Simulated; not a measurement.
# CuTaN2 (R-3m) under strain

A 4-atom cell of CuTaN2 from a published structure, relaxed with r2SCAN. The symmetry is R-3m (No. 166, trigonal); a = 3.139 Å, c = 17.386 Å in the conventional setting, 12.37 Å³ an atom. Ta is surrounded by 6 N at 2.10 Å; Cu is surrounded by 2 N at 1.85 Å; N is surrounded by 1 Cu at 1.85 Å and 3 Ta at 2.10 Å.

The axes x, y and z are those of this cell:
```xyz
4
Lattice="1.5697 0.9063 5.7953 -1.5697 0.9063 5.7953 0.0000 -1.8126 5.7953" Properties=species:S:1:pos:R:3 pbc="T T T"
Ta    0.0000    0.0000    8.6929
Cu    0.0000    0.0000    0.0000
N     0.0000    0.0000    1.8451
N     0.0000    0.0000   15.5408
```

Unstrained: With PBE the valence top lies at T and the conduction bottom at L, 0.505 eV higher; the smallest vertical gap, at L, is 0.844 eV. The r2SCAN gap is indirect, 0.748 eV (T to L), below the direct gap of 0.987 eV at L. With HSE06 the valence top lies at T and the conduction bottom at L, 1.535 eV higher; the smallest vertical gap, at L, is 1.747 eV. Meshes: PBE 10×10×10, r2SCAN 10×10×10, HSE06 6×6×6. Strains are changes of length per length. After each strain the atoms were relaxed again with r2SCAN in this cell and within any symmetry left, so distortions that break it or need a larger cell weren't tested; points keep the names that they have in the unstrained zone. Computed at 0 K without zero-point motion; spin polarisation is off.

Changes of the least gap in eV (an overlap counts as a negative gap):
```tsv
strain	volume change (%)	space group	PBE	r2SCAN	HSE06	energy rise, r2SCAN (meV/atom)
epitaxial +5.99 % in the xy plane, free normal strain -3.07 %	+8.9	R-3m	+0.107	+0.086	+0.123	102.7
isotropic -5.83 % on every length	-16.5	R-3m	-0.347	-0.348	-0.376	321.7
isotropic -4.84 % on every length	-13.8	R-3m	-0.283	-0.283	-0.306	214.1
uniaxial +0.57 % along z	+0.6	R-3m	+0.002	+0.002	-0.001	0.6
```

Epitaxial +5.99 % in the xy plane, free normal strain -3.07 %. HSE06: the gap goes from 1.535 to 1.658 eV (+0.123 eV). Stress change with r2SCAN, compression positive: xx -20.09, yy -20.09, zz -0.04 GPa.

Isotropic -5.83 % on every length. HSE06: the gap goes from 1.535 to 1.159 eV (-0.376 eV). Stress change with r2SCAN, compression positive: xx +53.30, yy +53.30, zz +71.28 GPa. For HSE06, dE_g/d ln V = 2.1 eV over this step.

Isotropic -4.84 % on every length. HSE06: the gap goes from 1.535 to 1.229 eV (-0.306 eV). Stress change with r2SCAN, compression positive: xx +41.31, yy +41.31, zz +54.75 GPa. For HSE06, dE_g/d ln V = 2.1 eV over this step.

Uniaxial +0.57 % along z, other directions held. HSE06: the gap goes from 1.535 to 1.534 eV (-0.001 eV). Stress change with r2SCAN, compression positive: xx -0.70, yy -0.70, zz -2.86 GPa.

Spin-orbit coupling is left out, which matters wherever the heavy atoms make up the band edges.

Wall times with 4 atoms in the input: PBE single point (5 runs), 1.9 to 2.5 s each; r2SCAN single point (5 runs), 4.8 to 7 s each; HSE06 single point (5 runs), 74 to 93 s each. They ran on 4 threads of Intel Xeon Platinum 8488C (Sapphire Rapids). Launch command: `dft run input.yaml --threads 4 --pin off --max-ram 4608MiB --backend cpu --events-out ev --progress --plain --runs-dir out`. The times give a sense of scale, and aren't a controlled comparison. The hosts were shared, and the program was a development build.
